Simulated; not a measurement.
A crystal relaxed with r2SCAN in a PAW code has space group C2/c (No. 15) and a = 7.997 Å, b = 9.031 Å, c = 5.593 Å, β = 123.3°.

```json
{"atom": "Rb", "site": "4e", "x": "0.5000", "y": "0.8583", "z": "0.2500"}
{"atom": "Sb", "site": "4e", "x": "0.5000", "y": "0.5892", "z": "0.7500"}
{"atom": "Xx", "site": "8f", "x": "0.8244", "y": "0.0471", "z": "0.2901"}
```

With r2SCAN the valence top lies at Γ–Y (0.75 of the way from Γ) and the conduction bottom at Y, 2.56 eV higher; the smallest vertical gap, at Y, is 2.57 eV. Least and direct gap differ so little that the kind isn't settled. HSE06 gives an indirect gap of 3.22 eV, from Γ–Y (0.75 of the way from Γ) to Y; the least direct gap is 3.23 eV at Y. Least and direct gap differ so little that the kind isn't settled. PBE0 gives an indirect gap of 3.94 eV, from Γ–Y (0.75 of the way from Γ) to Y; the least direct gap is 3.95 eV at Y. Least and direct gap differ so little that the kind isn't settled. Meshes: r2SCAN 6×6×6, HSE06 4×4×4, PBE0 4×4×4. r2SCAN's ε∞ is a tensor with principal values 3.0, 3.1, 4.0.

Q: Which element is Xx?
A. S
B. Se
C. Te
D. O

A: D. Xx is O: RbSbO2 (C2/c) from a database structure. Around Rb lie 6 O at 2.82–3.20 Å; around Sb lie 4 O at 1.97–2.18 Å; around O lie 2 Sb at 1.97–2.18 Å and 3 Rb at 2.82–3.20 Å.

The values are computed, spin-unpolarised, and not measurements.

Spin-orbit coupling is left out, which matters wherever the heavy atoms make up the band edges.

Where an edge lies off the special points, it is a point of the mesh or the k point where a search put PBE's edge or least direct gap, reused for the other functionals, whose own edges may lie a little apart.

The meshes of the hybrids are coarse, so their gaps aren't converged to the digits shown.

Timing: 7 timed runs behind this (inputs of 8 atoms) took 11 s to 3.3 min of wall time each (median 48 s), on 4 threads of Arm Neoverse V2. Of these: PBE band structure, 11 s; r2SCAN single point, 17 s; PBE relaxation, 33 s; r2SCAN relaxation, 48 s; HSE06 single point, 2.8 min; PBE0 single point, 2.9 min. The times give a sense of scale, and aren't a controlled comparison. The hosts were shared, so the times are rough. The program was a development build.
